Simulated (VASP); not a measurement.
# MoS₂: how does this run end? (binding of two layers)

MoS₂, sheet, 6 atoms in the cell. vdW-DF2; PAW potentials Mo_sv, S (PBE set).

INCAR:
```
PREC     = Accurate       # precision mode
ENCUT    = 340            # plane-wave cutoff, eV
EDIFF    = 1E-6           # SCF threshold, eV
ISMEAR   = 0              # smearing method
SIGMA    = 0.05           # smearing width, eV
LREAL    = False          # projectors in reciprocal space
LASPH    = True           # aspherical terms in the spheres
ALGO     = Normal         # electronic algorithm
NELM     = 120            # most SCF steps
LWAVE    = False          # write WAVECAR
LCHARG   = False          # write CHGCAR
GGA      = ML             # functional
LUSE_VDW = True         
AGGAC    = 0.0          
ZAB_VDW  = -1.8867      
KPAR     = 4             
```

KPOINTS:
```
Automatic mesh
0
Gamma
  9 9 1
  0 0 0
```

POSCAR.step1:
```
MoS2
1.0
    3.2843122942      0.0000000000      0.0000000000
   -1.6421561471      2.8442978807      0.0000000000
    0.0000000000      0.0000000000      6.1654624004
Mo S
1 2
Direct
    0.0000000000      1.0000000000      0.5000000000
    0.3333333334      0.6666666666      0.7567092454
    0.3333333334      0.6666666666      0.2432907546
```

POSCAR.step2:
```
MoS2
1.0
    3.2843122942      0.0000000000      0.0000000000
   -1.6421561471      2.8442978807      0.0000000000
    0.0000000000      0.0000000000     11.9957584010
Mo S
2 4
Direct
    0.0000000000      1.0000000000      0.2569851024
    0.6666666667      1.3333333333      0.7430148976
    0.3333333334      0.6666666666      0.3889260057
    0.3333333334      0.6666666666      0.1250441989
    1.0000000001      0.9999999999      0.8749558011
    1.0000000001      0.9999999999      0.6110739943
```

POSCAR.step3:
```
MoS2
1.0
    3.2843122942      0.0000000000      0.0000000000
   -1.6421561471      2.8442978807      0.0000000000
    0.0000000000      0.0000000000     12.2957584033
Mo S
2 4
Direct
    0.0000000000      1.0000000000      0.2507150108
    0.6666666667      1.3333333333      0.7492849892
    0.3333333334      0.6666666666      0.3794367333
    0.3333333334      0.6666666666      0.1219932883
    1.0000000001      0.9999999999      0.8780067117
    1.0000000001      0.9999999999      0.6205632667
```

POSCAR.step4:
```
MoS2
1.0
    3.2843122942      0.0000000000      0.0000000000
   -1.6421561471      2.8442978807      0.0000000000
    0.0000000000      0.0000000000     12.5957584024
Mo S
2 4
Direct
    0.0000000000      1.0000000000      0.2447435955
    0.6666666667      1.3333333333      0.7552564045
    0.3333333334      0.6666666666      0.3703994831
    0.3333333334      0.6666666666      0.1190877081
    1.0000000001      0.9999999999      0.8809122919
    1.0000000001      0.9999999999      0.6296005169
```

POSCAR.step5:
```
MoS2
1.0
    3.2843122942      0.0000000000      0.0000000000
   -1.6421561471      2.8442978807      0.0000000000
    0.0000000000      0.0000000000     12.8957584035
Mo S
2 4
Direct
    0.0000000000      1.0000000000      0.2390500120
    0.6666666667      1.3333333333      0.7609499880
    0.3333333334      0.6666666666      0.3617827084
    0.3333333334      0.6666666666      0.1163173156
    1.0000000001      0.9999999999      0.8836826844
    1.0000000001      0.9999999999      0.6382172916
```

Commands (each step's output is kept before the next begins):
```
cat potpaw_PBE.64/Mo_sv/POTCAR potpaw_PBE.64/S/POTCAR > POTCAR
cp POSCAR.step1 POSCAR
mpirun -np 4 vasp_std > vasp.out
rm WAVECAR CHG
cp POSCAR.step2 POSCAR
mpirun -np 4 vasp_std > vasp.out
rm WAVECAR CHG
cp POSCAR.step3 POSCAR
mpirun -np 4 vasp_std > vasp.out
rm WAVECAR CHG
cp POSCAR.step4 POSCAR
mpirun -np 4 vasp_std > vasp.out
rm WAVECAR CHG
cp POSCAR.step5 POSCAR
mpirun -np 4 vasp_std > vasp.out
```

## Answer

The run ends normally, but its results are wrong: binding curve off by up to 1.2642 eV per cell.

Cause: vacuum as thin as the gap between the layers (3 Å).

Vacuum (Å): 3 becomes 14.

Changes that mend it:
```
(POSCAR.step1)
-    0.0000000000      0.0000000000      6.1654624004
+    0.0000000000      0.0000000000     17.1654624004
-    0.3333333334      0.6666666666      0.7567092454
-    0.3333333334      0.6666666666      0.2432907546
+    0.3333333334      0.6666666666      0.5922044023
+    0.3333333334      0.6666666666      0.4077955977
(POSCAR.step2)
-    0.0000000000      0.0000000000     11.9957584010
+    0.0000000000      0.0000000000     22.9957584010
-    0.0000000000      1.0000000000      0.2569851024
-    0.6666666667      1.3333333333      0.7430148976
-    0.3333333334      0.6666666666      0.3889260057
-    0.3333333334      0.6666666666      0.1250441989
-    1.0000000001      0.9999999999      0.8749558011
-    1.0000000001      0.9999999999      0.6110739943
+    0.0000000000      1.0000000000      0.3732310564
+    0.6666666667      1.3333333333      0.6267689436
+    0.3333333334      0.6666666666      0.4420581493
+    0.3333333334      0.6666666666      0.3044039635
+    1.0000000001      0.9999999999      0.6955960365
+    1.0000000001      0.9999999999      0.5579418507
(POSCAR.step3)
-    0.0000000000      0.0000000000     12.2957584033
+    0.0000000000      0.0000000000     23.2957584033
-    0.0000000000      1.0000000000      0.2507150108
-    0.6666666667      1.3333333333      0.7492849892
-    0.3333333334      0.6666666666      0.3794367333
-    0.3333333334      0.6666666666      0.1219932883
-    1.0000000001      0.9999999999      0.8780067117
-    1.0000000001      0.9999999999      0.6205632667
+    0.0000000000      1.0000000000      0.3684246313
+    0.6666666667      1.3333333333      0.6315753687
+    0.3333333334      0.6666666666      0.4363653771
+    0.3333333334      0.6666666666      0.3004838855
+    1.0000000001      0.9999999999      0.6995161145
+    1.0000000001      0.9999999999      0.5636346229
(POSCAR.step4)
-    0.0000000000      0.0000000000     12.5957584024
+    0.0000000000      0.0000000000     23.5957584024
-    0.0000000000      1.0000000000      0.2447435955
-    0.6666666667      1.3333333333      0.7552564045
-    0.3333333334      0.6666666666      0.3703994831
-    0.3333333334      0.6666666666      0.1190877081
-    1.0000000001      0.9999999999      0.8809122919
-    1.0000000001      0.9999999999      0.6296005169
+    0.0000000000      1.0000000000      0.3637404254
+    0.6666666667      1.3333333333      0.6362595746
+    0.3333333334      0.6666666666      0.4308173625
+    0.3333333334      0.6666666666      0.2966634884
+    1.0000000001      0.9999999999      0.7033365116
+    1.0000000001      0.9999999999      0.5691826375
(POSCAR.step5)
-    0.0000000000      0.0000000000     12.8957584035
+    0.0000000000      0.0000000000     23.8957584035
-    0.0000000000      1.0000000000      0.2390500120
-    0.6666666667      1.3333333333      0.7609499880
-    0.3333333334      0.6666666666      0.3617827084
-    0.3333333334      0.6666666666      0.1163173156
-    1.0000000001      0.9999999999      0.8836826844
-    1.0000000001      0.9999999999      0.6382172916
+    0.0000000000      1.0000000000      0.3591738356
+    0.6666666667      1.3333333333      0.6408261644
+    0.3333333334      0.6666666666      0.4254086533
+    0.3333333334      0.6666666666      0.2929390180
+    1.0000000001      0.9999999999      0.7070609820
+    1.0000000001      0.9999999999      0.5745913467
```

The working inputs serve as the yardstick here. Their own meshes and cutoffs needn't be converged.

Time and hardware: 3 timed runs behind this (inputs of 6 atoms) needed 2.9 min to 1.9 h of wall time each, on 4 MPI ranks of AMD EPYC 7R13 (Zen 3). Of these: vdW-DF2 relaxation, 1.9 h. The hosts were shared with other jobs, which can slow a run.
